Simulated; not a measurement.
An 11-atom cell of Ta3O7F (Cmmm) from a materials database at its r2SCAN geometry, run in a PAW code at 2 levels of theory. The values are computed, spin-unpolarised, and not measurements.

The LDA input:
```yaml
crystal:
  lattice:
    - [3.2212276824, -5.3549377511, 0.0]
    - [3.2212276824, 5.3549377511, 0.0]
    - [0.0, 0.0, 3.8429567112]
  atoms:
    - { symbol: Ta, position: [0.0, 0.0, 0.0] }
    - { symbol: Ta, position: [0.6979998128, 0.3020001872, 0.0] }
    - { symbol: Ta, position: [0.3020001872, 0.6979998128, 0.0] }
    - { symbol: O, position: [0.337586831, 0.0450540167, 0.0] }
    - { symbol: O, position: [0.0450540167, 0.337586831, 0.0] }
    - { symbol: O, position: [0.0, 0.0, 0.5] }
    - { symbol: O, position: [0.6852832958, 0.3147167042, 0.5] }
    - { symbol: O, position: [0.3147167042, 0.6852832958, 0.5] }
    - { symbol: O, position: [0.662413169, 0.9549459833, 0.0] }
    - { symbol: O, position: [0.9549459833, 0.662413169, 0.0] }
    - { symbol: F, position: [0.5, 0.5, 0.0] }
kpoints:
  mp_grid: { grid: [6, 6, 6] }
  band_path:
    path:
      - [0.0, 0.0, 0.0]
      - [-0.5, 0.5, 0.0]
      - [-0.3404636279, 0.6595363721, 0.0]
      - [0.3404636279, 0.3404636279, 0.0]
      - [0.0, 0.0, 0.5]
      - [0.3404636279, 0.3404636279, 0.5]
      - [-0.3404636279, 0.6595363721, 0.5]
      - [-0.5, 0.5, 0.5]
      - [0.0, 0.5, 0.0]
    npoints: 1
hamiltonian:
  xc: lda
scf:
  occupations: { method: fixed }
  n_extra_bands: 6
output:
  forces: true
  stress: true
  eigenvalues: true
  write_density: true
  write_potential: true
  elf: true
  volumetric_format: npy
```

Main results, then, where recorded, the levels near the gap in eV from the Fermi energy (columns number the bands from 0), one row a point of the path (Γ, Y, C₀, Σ₀, Z, A₀, E₀, T, S):
```
Crystal: 11 atoms, lattice volume = 132.578 Å³
Symmetry: 8 space group operations
Space group: Cmmm (ITA 65)
```
```
Basis set: ecut = 420 eV, 2619 PW (Γ)
k-points: 52 of 216
SCF converged after 9 iterations
Free energy (F): -33740.503629 eV
Fermi energy:    8.188956 eV
--- Forces (eV/Å), atoms counted from 1 ---
  atom   1  Ta      0.00000      0.00000      0.00000
  atom   2  Ta      0.00000      0.00231      0.00000
  atom   3  Ta      0.00000    -0.00231      0.00000
  atom   4  O     -0.00655    -0.06441      0.00000
  atom   5  O     -0.00655      0.06441      0.00000
  atom   6  O       0.00000      0.00000      0.00000
  atom   7  O       0.00000    -0.02640      0.00000
  atom   8  O       0.00000      0.02640      0.00000
  atom   9  O       0.00655      0.06441      0.00000
  atom  10  O       0.00655    -0.06441      0.00000
  atom  11  F       0.00000      0.00000      0.00000
--- Stress (GPa, compression-positive) ---
       -5.986650       0.000000       0.000000
        0.000000      -6.989543       0.000000
        0.000000       0.000000      -5.074895
  P = ⅓ Tr σ = -6.0170 GPa (-60.170 kbar)
```
```tsv
band_41	band_42	band_43	band_44	band_45	band_46
-0.794	-0.581	-0.555	2.715	3.050	3.212
-0.857	-0.756	-0.684	2.269	2.686	2.870
-0.911	-0.817	-0.721	2.351	2.440	2.816
-0.911	-0.817	-0.721	2.351	2.440	2.816
-0.360	-0.319	-0.123	3.532	5.295	5.579
-0.750	-0.232	-0.230	3.443	5.220	5.249
-0.750	-0.232	-0.230	3.443	5.220	5.249
-0.765	-0.751	0.000	3.194	4.805	5.029
-0.965	-0.825	-0.658	2.210	2.804	3.247
```

The LDA gap is indirect, 2.21 eV (T to S), below the direct gap of 2.87 eV at S.

r2SCAN. Against the first input these blocks differ (the band path and keys that only write files left aside):
```yaml
hamiltonian:
  xc: r2scan
```

```
Basis set: ecut = 500 eV, 3355 PW (Γ)
k-points: 52 of 216
SCF converged after 9 iterations
Free energy (F): -34636.467896 eV
Fermi energy:    8.161796 eV
--- Forces (eV/Å), atoms counted from 1 ---
  atom   1  Ta      0.00000      0.00000      0.00000
  atom   2  Ta      0.00000      0.00152      0.00000
  atom   3  Ta      0.00000    -0.00152      0.00000
  atom   4  O     -0.00063      0.00111      0.00000
  atom   5  O     -0.00063    -0.00111      0.00000
  atom   6  O       0.00000      0.00000      0.00000
  atom   7  O       0.00000    -0.00054      0.00000
  atom   8  O       0.00000      0.00054      0.00000
  atom   9  O       0.00063    -0.00111      0.00000
  atom  10  O       0.00063      0.00111      0.00000
  atom  11  F       0.00000      0.00000      0.00000
--- Stress (GPa, compression-positive) ---
        0.018887       0.000000       0.000000
        0.000000       0.017629       0.000000
        0.000000       0.000000       0.010452
  P = ⅓ Tr σ = 0.0157 GPa (0.157 kbar)
```
```tsv
band_41	band_42	band_43	band_44	band_45	band_46
-0.833	-0.578	-0.550	3.274	3.600	3.716
-0.851	-0.796	-0.679	2.833	3.231	3.415
-0.906	-0.854	-0.715	2.927	2.998	3.365
-0.906	-0.854	-0.715	2.927	2.998	3.365
-0.365	-0.326	-0.127	4.098	5.942	6.092
-0.758	-0.233	-0.230	4.036	5.747	5.752
-0.758	-0.233	-0.230	4.036	5.747	5.752
-0.762	-0.748	0.000	3.795	5.343	5.516
-0.953	-0.867	-0.653	2.790	3.346	3.775
```

The r2SCAN gap is indirect, 2.79 eV (T to S), below the direct gap of 3.44 eV at S. The mean stress is close to zero (0.02 GPa).

Totals of different functionals can't be compared.

No spin-orbit coupling is included; it can move band edges with weight on the heavy atoms by tenths of an eV.

Timing: 5 timed runs behind this (inputs of 11 atoms) needed 4.9 to 25 s of wall time each (median 9.5 s), on 4 threads of Intel Xeon Platinum 8488C (Sapphire Rapids). Of these: LDA single point, 4.9 s; r2SCAN single point, 9.5 s; r2SCAN relaxation, 25 s. Launch command: `dft run input.yaml --threads 4 --pin off --max-ram 7372MiB --backend cpu --events-out ev --progress --plain --runs-dir out`. Each time covers all that its run computed. The hosts were shared, so the times are rough. The program was a development build.
